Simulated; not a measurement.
The system is As.

```xyz
2
Lattice="1.8808 1.0859 3.5141 -1.8808 1.0859 3.5141 0.0000 -2.1718 3.5141" Properties=species:S:1:pos:R:3 pbc="T T T"
As    0.0000    0.0000    2.3825
As    0.0000    0.0000    8.1597
```

| Item | Value |
| --- | --- |
| Program | unnamed code |
| Task | relaxation of cell and atoms |
| Functional | RPBE |
| Dispersion | D3(BJ) |
| Potentials or basis | built-in PAW |
| Cutoff | 420 eV (not typed: the program's choice for these potentials) |
| k mesh | 9 × 9 × 9 |
| Occupations | fermi-dirac, width 0.05 eV |
| Spin | no spin polarisation |

At the start: volume 21.53 Å³/atom.

**Question.** How do energy, volume and symmetry change on relaxing?

**Answer.** It ends after 8 steps and the volume is 16.62 Å³/atom (-22.8 %); space group R-3m (No. 166, to 0.05 Å).

Step by step:
| step | energy change (eV) | largest force (eV/Å) | volume (Å³) |
| --- | --- | --- | --- |
| 1 | 0.0000 | 0.6979 | 43.06 |
| 2 | -0.4199 | 0.0879 | 37.61 |
| 3 | -0.5573 | 0.3540 | 34.03 |
| 4 | -0.5893 | 0.0513 | 33.12 |
| 5 | -0.5947 | 0.0250 | 33.22 |
| 6 | -0.5953 | 0.0151 | 33.32 |
| 7 | -0.5954 | 0.0003 | 33.24 |
| 8 | -0.5944 | 0.0003 | 33.24 |

Final structure:
```xyz
2
Lattice="1.7957 1.0368 2.9762 -1.7957 1.0368 2.9762 0.0000 -2.0735 2.9762" Properties=species:S:1:pos:R:3 pbc="T T T"
As    0.0000    0.0000    2.1832
As    0.0000    0.0000    6.7454
```

Caveat: the volume moved by over 15 %; the plane-wave basis is chosen anew once the cell has moved, so the energies of steps on either side of that aren't comparable; the volume moved by -23 % from the deposited cell, more than functionals usually miss; pairwise dispersion overbinds metals, which lowers pressure and volume; the PAW data sets come from PBE, with cores solved anew for the run's functional, which leaves a small shift of forces and pressure.

Timing: the RPBE+D3(BJ) cell relaxation behind this (2 atoms in its input) took 13 s of wall time on 2 threads of Arm Neoverse V2, with a peak memory of 0.37 GiB. The command was `dft run input.yaml --threads 2 --pin off --max-ram 5632MiB --backend cpu --events-out ev --progress --plain --runs-dir out`. The host was shared, and the program was a development build.
